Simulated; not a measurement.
Runs of the program on EuZn2As2. Symmetry: P-3m1, No. 164, trigonal system. The conventional cell has a = 4.207 Å, b = 4.207 Å, c = 7.088 Å, α = 90.00°, β = 90.00°, γ = 120.00°. Eu (site symmetry -3m) is surrounded by 6 As at 3.08 Å. Around As (site symmetry 3m) lie 4 Zn at 2.53 to 2.59 Å. Zn (site symmetry 3m) is surrounded by 4 As at 2.53 to 2.59 Å. The cell is a database's computed one.

```tsv
task	level	spin	cell	k mesh	points for each segment of the path	gap on the mesh (eV)	pressure (GPa)	moment (μB)	largest force (eV/Å)
band structure	revPBE	collinear, ferromagnetic start	as given	7 × 7 × 4	14	none	(c)	6.96	0.21
band structure	RPBE	collinear, ferromagnetic start	as given	7 × 7 × 4	14	none	3.5	6.96	(b)
band structure	BLYP	collinear, ferromagnetic start	as given	7 × 7 × 4	14	none	(a)	6.96	0.27
band structure	PBEsol	non-collinear, ferromagnetic start, SOC	as given	5 × 5 × 3	14	none	-2.4	6.88	0.10
relaxation of cell and atoms	revPBE	collinear, ferromagnetic start	relaxed	7 × 7 × 4	-	none	0.0	6.96	-
```

Alike in all rows: potentials or basis built-in PAW; cutoff (eV) 420; smearing fermi-dirac 0.05 eV.

Problem. Estimate the missing entries.

Solution. (a) 5.3; (b) 0.22; (c) 2.8.

Caveats: a cell with one magnetic atom can't hold antiferromagnetic order, which such compounds often take; without U or exact exchange the f levels are misplaced, which can close gaps and shift moments and volumes; the PAW data sets come from PBE, with cores solved anew for the run's functional, which leaves a small shift of forces and pressure; spin-orbit coupling is left out, which moves the levels of the heavy elements (some runs); the thresholds are loose for stress (some runs); the plane-wave basis is chosen anew once the cell has moved, so the energies of steps on either side of that aren't comparable (some runs).

A k mesh can miss the band edges, and rows without SOC leave out spin-orbit coupling on As, Eu.

A gap of «none» marks a metal or a gap under the smearing width.

Wall-clock times with 5 atoms in the input: revPBE band structure, 46 s; BLYP band structure, 46 s; RPBE band structure, 47 s; revPBE cell relaxation, 80 s; PBEsol band structure with spin-orbit coupling, 4.4 min. They ran on 2 threads of Arm Neoverse V1. Launch command: `dft run input.yaml --threads 2 --pin off --max-ram 5632MiB --backend cpu --events-out ev --progress --plain --runs-dir out`. The times give a sense of scale, and aren't a controlled comparison. The hosts were shared with other jobs. The program was a development build.
